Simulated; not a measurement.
**Debugging a calculation of Ti$_{2}$AlC**

The input below was meant for crystalline Ti$_{2}$AlC, with PBE, plane waves and PAW.

```yaml
crystal:
  lattice:
    - [1.6179313589, 0.0, 0.0]
    - [-0.8089656794, 1.4011696584, 0.0]
    - [0.0, 0.0, 7.242305939]
  atoms:
    - { symbol: Ti, position: [0.3333333333, 0.6666666667, 0.08401311] }
    - { symbol: Ti, position: [0.6666666667, 0.3333333333, 0.58401311] }
    - { symbol: Ti, position: [0.6666666667, 0.3333333333, 0.91598689] }
    - { symbol: Ti, position: [0.3333333333, 0.6666666667, 0.41598689] }
    - { symbol: Al, position: [0.3333333333, 0.6666666667, 0.75] }
    - { symbol: Al, position: [0.6666666667, 0.3333333333, 0.25] }
    - { symbol: C, position: [0.0, 0.0, 0.0] }
    - { symbol: C, position: [0.0, 0.0, 0.5] }
basis:
  ecutwfc: 420
kpoints:
  mp_grid: { grid: [12, 12, 4] }
hamiltonian:
  xc: pbe
scf:
  occupations: { method: gaussian, width: 0.1 }
  max_iter: 64
output:
  forces: true
  stress: true
  eigenvalues: true
```

Command:

```bash
dft run input.yaml --threads 2 --pin off --max-ram 5120MiB --backend cpu --events-out ev --progress --plain --runs-dir out
```

From the log (HF is the Harris–Foulkes energy, dr2 the density residual in eV):

```text
Pseudopotential: Ti, paw, valence charge 12, recommended cutoff 420 eV (normal)
Pseudopotential: Al, paw, valence charge 3, recommended cutoff 420 eV (normal)
Pseudopotential: C, paw, valence charge 4, recommended cutoff 420 eV (normal)
Crystal: 8 atoms, lattice volume = 16.418 Å³
Basis set: ecut = 420 eV, 331 PW (Γ), exchange–correlation on 24×24×100 points (8 copies of the dense FFT grid, shifted against one another)
Bands: 39, of which v1, the nominal top of the filled ones, is band 31 counted from 1 (30 counted from 0)
Symmetry: 24 space group operations
Space group: P63/mmc (ITA 194), of the structure as read, at distance tolerance 2.5e-5 Å
k-points: 57 of 576
Initial density: superposition of atomic densities, corrected by the library's trained network
SCF iter   1: HF=-11717.597750 eV  Δρ=3.17e0  dr2=2.54e3
SCF iter   2: HF=-11129.625371 eV  Δρ=1.29e0  dr2=1.57e2
SCF iter   3: HF=-11087.924013 eV  Δρ=4.32e-1  dr2=3.13e1
SCF iter   4: HF=-11078.353075 eV  Δρ=1.60e-1  dr2=3.27e0
   ...
SCF iter   7: HF=-11077.173589 eV  Δρ=5.61e-4  dr2=3.04e-5
SCF iter   8: HF=-11077.173702 eV  Δρ=1.00e-4  dr2=9.17e-7
SCF iter   9: F=-11077.173702 eV  HF=-11077.173702 eV  Δρ=2.56e-5  dr2=2.10e-8
Error: refused after 9 iterations: one_centre_occupation = 2.04e0 (threshold 2.00e0); read on the Al atom at site 5 (counted from 0), in its partial waves of l = 2. The loop had accepted its state. The figure is how many electrons the atom's PAW partial-wave expansion lays in one spin orbital inside its sphere …
```

Task: Why did this happen?

Result: The fault is lattice vectors converted from bohr twice. Every length is 0.529 of its true value, so the cell is crushed to 15 % of its volume. The cure is the vectors in angstrom.

Mended input, as a difference (which also takes the iteration limit of the reference run):

```diff
 crystal:
   lattice:
-    - [1.6179313589, 0.0, 0.0]
-    - [-0.8089656794, 1.4011696584, 0.0]
-    - [0.0, 0.0, 7.242305939]
+    - [3.0574483753, 0.0, 0.0]
+    - [-1.5287241876, 2.6478279638, 0.0]
+    - [0.0, 0.0, 13.68598019]
 scf:
-  max_iter: 64
```

With the mended input the run converges and gives a pressure of 1.09 GPa, a largest force of 0.136 eV/Å, no gap.

The mended run took 7.8 s on 2 threads of Intel(R) Xeon(R) Processor @ 2.70GHz (shared host), peak memory 0.54 GiB.